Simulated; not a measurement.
## Ti6O: how the energy converges with the cutoff

Ti6O, P1, a = 5.182 Å, b = 5.190 Å, c = 4.757 Å, α, β, γ = 89.6°, 91.3°, 119.7°. The program: PBE, PAW, cutoff varied, Γ-centred 6×6×6 mesh on 7 atoms, Gaussian smearing 0.10 eV; no spin polarisation. Single points at one geometry with displaced atoms, the cutoff alone changed; ΔE is the energy at zero smearing over the run at 600 eV. The runs up to 350 eV lie under the cutoff recommended for these PAW datasets.

```tsv
cutoff (eV)	ΔE (meV/atom)
200	5370.16
250	1131.27
300	180.82
350	21.04
420	?
```

Task: Assume ΔE falls exponentially with the cutoff, fit y = ln ΔE against x, the cutoff in eV, to the other rows, and predict the missing value.

Result: y = 8.589, 7.031, 5.198, 3.046. Means x = 275.0, y = 5.9660; Σ(Δx)² = 12500, ΣΔxΔy = -461.6; the slope is their ratio. y = 16.12 − 0.03692 x, a factor of ten per 62 eV. At 420 eV this gives ΔE = 1.85 meV/atom. The run gave 2.08, a ratio of 0.89. Between neighbouring rows the decay runs from a factor of ten per 54 eV to one per 74 eV, so one exponential is only a rough guide.

Cost: 6 runs of about 4.3 core-minutes in all, on Intel Xeon Processor @ 2.70GHz (shared hosts).